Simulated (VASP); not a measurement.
**YN: single point with PBE**

Crystal: YN.

```
CELL_PARAMETERS angstrom
4.03987 0.00000 0.00000
-2.01994 3.49863 0.00000
0.00000 0.00000 4.92983
ATOMIC_POSITIONS crystal
Y 0.66667 0.33333 0.25000
Y 0.33333 0.66667 0.75000
N 0.66667 0.33333 0.75000
N 0.33333 0.66667 0.25000
```

The cell comes from a database or a generator and needn't be the stable form of this composition.

```yaml
Program: VASP 6.6.1
Task: single point
Functional: PBE
Potentials_or_basis: VASP PAW PBE potentials, release 64 (Y_sv, N)
Cutoff: 520 eV
k_mesh: 8 × 8 × 6
Occupations: fermi-dirac, width 0.05 eV
Spin: no spin polarisation
```

- Pressure: -1.3 GPa
- Band gap on the k mesh: 0.85 eV, indirect (least direct gap 1.18 eV)

Levels at points of the mesh, in eV from the valence-band top:
```
           k point  band 12  band 13  band 14  band 15  band 16  band 17  band 18  band 19  band 20  band 21
(0.00, 0.00, 0.00)    -2.16    -1.97    -1.97    -1.30     0.00     1.85     3.02     3.02     5.03     5.98
(0.50, 0.00, 0.00)    -1.63    -1.25    -1.21    -1.04    -0.62     2.00     2.62     2.88     5.26     5.42
(0.00, 0.00, 0.50)    -2.44    -2.30    -2.30    -2.30    -2.30     3.38     3.38     5.45     5.45     5.45
(0.50, 0.00, 0.50)    -3.18    -1.85    -1.85    -1.16    -1.16     3.26     3.26     4.75     4.75     5.87
```

Wall time 42 s on 1 thread of AMD EPYC 9R45 96-Core Processor (Zen 5), with other jobs on the host, peak memory 0.2 GiB.

A k mesh can miss the band edges. A hybrid or GW would open this gap; PBE tends to underestimate it.
